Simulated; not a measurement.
Substitutions in Rh

Level of theory: DFT r2SCAN, scalar-relativistic, plane waves, PAW. (500 eV cutoff, 18×18×6 k-mesh, Gaussian smearing of 0.10 eV, no spin polarisation)

Reference structure (relaxed):

```xyz
4
Lattice="2.6888 0.0000 0.0000 -1.3444 2.3286 0.0000 0.0000 0.0000 8.7774" Properties=species:S:1:pos:R:3 pbc="T T T"
Rh    0.0000    0.0000    0.0000
Rh    0.0000    1.5524    2.1944
Rh    0.0000    0.0000    4.3887
Rh    1.3444    0.7762    6.5831
```

Each substitution replaces an element on all its sites; cell and atoms are then relaxed within the symmetry of the start. The crystals needn't be the stable forms of their compositions. Lengths are those of the primitive cell. Mesh and smearing follow each crystal's size and gap, and collinear spin was kept, from parallel moments, in Co alone; the others ran without spin polarisation.

With moments and this functional the run may sit in a state above the lowest one. Spin-orbit coupling is left out, which matters for the bands and energies of heavy elements.

(1) Give the relaxed structure after Rh→Co.

(2) Give the relaxed structure after Rh→Ir.

Results:

(1)
```xyz
4
Lattice="2.4727 0.0000 0.0000 -1.2363 2.1414 0.0000 0.0000 0.0000 8.0811" Properties=species:S:1:pos:R:3 pbc="T T T"
Co    0.0000    0.0000    0.0000
Co    0.0000    1.4276    2.0203
Co    0.0000    0.0000    4.0405
Co    1.2363    0.7138    6.0608
```
It takes space group P6_3/mmc (No. 194, hexagonal). Conventional cell: a = 2.473 Å, b = 2.473 Å, c = 8.081 Å, α = 90.00°, β = 90.00°, γ = 120.00°. Co (site symmetry -3m) has 12 Co at 2.47 Å as nearest neighbours. Around Co (site symmetry -6m2) lie 12 Co at 2.47 Å.

(2)
```xyz
4
Lattice="2.7203 0.0000 0.0000 -1.3602 2.3559 0.0000 0.0000 0.0000 8.8811" Properties=species:S:1:pos:R:3 pbc="T T T"
Ir    0.0000    0.0000    0.0000
Ir    0.0000    1.5706    2.2203
Ir    0.0000    0.0000    4.4405
Ir    1.3602    0.7853    6.6608
```
It takes space group P6_3/mmc (No. 194, hexagonal). The conventional cell has a = 2.720 Å, b = 2.720 Å, c = 8.881 Å, α = 90.00°, β = 90.00°, γ = 120.00°. Ir (site symmetry -3m) is surrounded by 12 Ir at 2.72 Å. Ir (site symmetry -6m2) is surrounded by 12 Ir at 2.72 Å.

Timing: 5 of the runs behind this (r2SCAN cell relaxation; inputs of 4 atoms) needed 73 s to 14 min of wall time each (median 4.7 min), on one thread of Intel Xeon 6975P-C (Granite Rapids) or Intel Xeon at 2.5 GHz (Skylake/Cascade Lake). Launch command: `dft run input.yaml --threads 1 --pin off --max-ram 2560MiB --backend cpu --events-out ev --progress --plain --runs-dir out`. The hosts were shared, and the program was a development build.
